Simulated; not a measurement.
# YbZn2P2: Mg on a Yb site

All numbers are calculated (PBE, no spin polarisation, no spin-orbit coupling; PAW set soft_2, 420 eV, k-mesh 4×4×4 shifted by half a step), not measured.

The relaxed host crystal (no gap at this level of theory):

```xyz
5
Lattice="4.0449 0.0000 0.0000 -2.0224 3.5030 0.0000 0.0000 0.0000 6.6375" Properties=species:S:1:pos:R:3 pbc="T T T"
Yb    0.0000    0.0000    0.0000
Zn    0.0000    2.3353    4.2317
Zn    2.0224    1.1677    2.4058
P     0.0000    2.3353    1.7025
P     2.0224    1.1677    4.9350
```

Supercell of 20 atoms, rows of the matrix [[0,-1,-1],[0,-1,1],[-2,0,0]] times the cell vectors; Mg on a Yb site at (0.000, 0.000, 0.000) in fractions of the cell above. Atoms are relaxed at the host's cell. The cell loses 1 of its 4 Yb, so this is a heavily doped crystal.

Distances from the Mg atom (Å), by shell of the perfect crystal:

```
shell  perfect crystal    relaxed, charge 0
  6 P             2.89  2.85 (2.84 to 2.87)
```

| charge | gap of the cell on the mesh (eV) |
| --- | --- |
| 0 | 0.00 |

Formation energy of the neutral defect: 1.77 eV, taking atoms from and to the elements' standard states (no corrections for gases), so it belongs to those chemical potentials alone.

Caveats: 4f shell without a U, which puts 4f levels too near the Fermi level; small supercell, so energies and levels can be off by tenths of an eV; the atoms kept the symmetry of the start, so a distorted state could lie lower.

Mg replaces Yb as an isovalent divalent ion, so it should by itself supply neither electrons nor holes. The six neighbouring P atoms move inward only slightly, from 2.89 to about 2.85 Å. The direction fits the smaller radius of Mg²⁺. The small size of the shift probably reflects the stiff Zn–P network, which also holds these P atoms, and the cell being fixed at the host's dimensions.

The positive formation energy of 1.77 eV means that exchanging Yb for Mg is uphill when both metals are available as elements. This suggests that Yb is bound more strongly in the phosphide than Mg is on the same, oversized site. Yb-poor conditions would lower the cost.

The missing gap is at odds with the semiconducting character expected of a charge-balanced Zintl phosphide. It is already present in the host, probably because misplaced 4f states add to the usual gap underestimate of PBE, and so is no sign of doping by Mg. A solubility limit would also require the competing Mg phosphides.

Wall-clock times, where recorded: PBE cell relaxation (5 atoms), 15 s; PBE single point (20 atoms), 19 s; PBE relaxation (20 atoms), 44 s. They ran on 8 threads of Arm Neoverse V1. Launch command: `dft run input.yaml --threads 8 --pin off --max-ram 14336MiB --backend cpu --events-out ev --progress --plain --runs-dir out`. The times give a sense of scale, and aren't a controlled comparison. The machines were shared, so the times are rough. The program was a development build.
